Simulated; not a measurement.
**LuAl2 (Fd-3m): equation of state**

An exercise on one series of results from a longer session: the logs are not shown, and one member is left open.

Method: DFT PBE, scalar-relativistic, plane waves, PAW.

## The starting structure

It takes space group Fd-3m (No. 227, cubic). Conventional cell: a = 7.748 Å, b = 7.748 Å, c = 7.748 Å, α = 90.00°, β = 90.00°, γ = 90.00°. Lu (site symmetry -43m) is surrounded by 12 Al at 3.21 Å and 4 Lu at 3.35 Å. Al (site symmetry -3m) has 6 Al at 2.74 Å as nearest neighbours.

Coordinates:

```cif
data_structure
_symmetry_space_group_name_H-M 'P 1'
_symmetry_Int_Tables_number 1
_cell_length_a 5.4784
_cell_length_b 5.4784
_cell_length_c 5.4784
_cell_angle_alpha 60.000
_cell_angle_beta 60.000
_cell_angle_gamma 60.000
_cell_volume 116.26
loop_
_atom_site_label
_atom_site_type_symbol
_atom_site_fract_x
_atom_site_fract_y
_atom_site_fract_z
_atom_site_occupancy
Lu1 Lu 0.50000 0.50000 0.50000 1
Lu2 Lu 0.75000 0.75000 0.75000 1
Al1 Al 0.12500 0.12500 0.12500 1
Al2 Al 0.62500 0.12500 0.12500 1
Al3 Al 0.12500 0.62500 0.12500 1
Al4 Al 0.12500 0.12500 0.62500 1
```

This cell comes from an earlier session at PBE: 19.377 Å³/atom at 0.00 GPa, on a 10×10×10 mesh.

Volume factors to run: 0.980, 1.020, 0.960, 1.040.

Set-up of the first run:

input.yaml reads:

```yaml
crystal:
  lattice:
    - [0.0, 3.847800196, 3.847800196]
    - [3.847800196, 0.0, 3.847800196]
    - [3.847800196, 3.847800196, 0.0]
  atoms:
    - { symbol: Lu, position: [0.5, 0.5, 0.5] }
    - { symbol: Lu, position: [0.75, 0.75, 0.75] }
    - { symbol: Al, position: [0.125, 0.125, 0.125] }
    - { symbol: Al, position: [0.625, 0.125, 0.125] }
    - { symbol: Al, position: [0.125, 0.625, 0.125] }
    - { symbol: Al, position: [0.125, 0.125, 0.625] }
basis:
  ecutwfc: 420
  ecutrho_ratio: 4
kpoints:
  mp_grid: { grid: [10, 10, 10] }
hamiltonian:
  xc: pbe
scf:
  occupations: { method: gaussian, width: 0.05 }
output:
  forces: true
  stress: true
  eigenvalues: true
```

On the command line:

```bash
$ dft run input.yaml --threads 2 --pin off --max-ram 5120MiB --backend cpu --events-out ev --progress --plain --runs-dir out
```

Steps of the session up to this table: Scaling the volume by 0.980; Scaling the volume by 1.020; At 0.960 of the relaxed volume; Scaling the volume by 1.040.

One table of the session follows, with a row left open; its other results are not shown here.

It belongs to the step «The fit». 

| volume (Å³/atom) | energy (meV/atom) | pressure (GPa) |
| --- | --- | --- |
| 18.602 | 8.66 | 3.70 |
| 18.990 | 2.09 | 1.76 |
| 19.377 | 0.00 | 0.00 |
| 19.765 | ? | ? |
| 20.152 | 7.55 | -3.02 |

**Question.** Estimate the row for volume (Å³/atom) = 19.765.

Worked estimate for «energy (meV/atom)». A straight line through the neighbours (19.377, 0.00) and (20.152, 7.55) gives 0.00 + (7.55 − 0.00) × (19.765 − 19.377) / (20.152 − 19.377) = 3.78; a parabola fitted to 3 rows on both sides gives 1.82.

**Answer.** energy (meV/atom): 1.95; pressure (GPa): -1.59. In «energy (meV/atom)» the line misses by +1.83 and the parabola by -0.13.

Time and hardware: 5 of the runs behind this (PBE single point; inputs of 6 atoms) took 7.7 to 66 s of wall time each (median 8.3 s), on 2 threads of AMD EPYC 7R43 (Zen 3). The hosts were shared with other jobs. The program was a development build.
